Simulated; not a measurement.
## One structure type, several compounds

Theory: DFT, PBE, all-electron LAPW, scalar-relativistic.

All compounds have space group I4mm with 2 atoms in the primitive cell. V0, B0 and B0′ come from third-order Birch–Murnaghan fits to pressures at five volumes, with shape and internal coordinates held; prototypes and MP cells needn't be known phases. No run is spin-polarised.

No spin–orbit coupling, which matters for the heavy atoms here.

SnP: Sn 2a (0.000 0.000 0.000), P 2a (0.000 0.000 0.428); shape as in a = 3.83 Å, b = 3.83 Å, c = 5.96 Å, α = 90.00°, β = 90.00°, γ = 90.00°; COD 4343767, reported; 13×13×13 mesh, smearing 0.05 eV; no spin
GeP: Ge 2a (0.000 0.000 0.000), P 2a (0.000 0.000 0.427); shape as in a = 3.54 Å, b = 3.54 Å, c = 5.58 Å, α = 90.00°, β = 90.00°, γ = 90.00°; COD 1528443, reported; 13×13×13 mesh, smearing 0.05 eV; no spin
GeAs: Ge 2a (0.000 0.000 0.000), As 2a (0.000 0.000 0.414); shape as in a = 3.71 Å, b = 3.71 Å, c = 5.83 Å, α = 90.00°, β = 90.00°, γ = 90.00°; COD 1528444, reported; 14×14×14 mesh, smearing 0.05 eV; no spin

```json
{"compound": "SnP", "V0 (Å³/atom)": "?", "B0 (GPa)": "67", "B0′": "4.8"}
{"compound": "GeP", "V0 (Å³/atom)": "?", "B0 (GPa)": "?", "B0′": "4.8"}
{"compound": "GeAs", "V0 (Å³/atom)": "21.11", "B0 (GPa)": "67", "B0′": "4.7"}
```

Task: Fill in "V0 (Å³/atom)" for the row "GeP".

Result: 18.14.

Task: What belongs in the row "SnP", column "V0 (Å³/atom)"?

Result: 22.84.

Task: Give the missing entry: row "GeP", column "B0 (GPa)".

Result: 83.

Timing: 15 timed runs behind this (inputs of 2 atoms) took 62 s to 2.6 min of wall time each (median 69 s), on one thread of Arm Neoverse V1 or Arm Neoverse V2 (where recorded). Launch command of the longest: `dft run input.yaml --threads 1 --pin off --max-ram 2048MiB --backend cpu --events-out ev --progress --plain --runs-dir out`. Some hosts were shared with other jobs. The program was a development build.
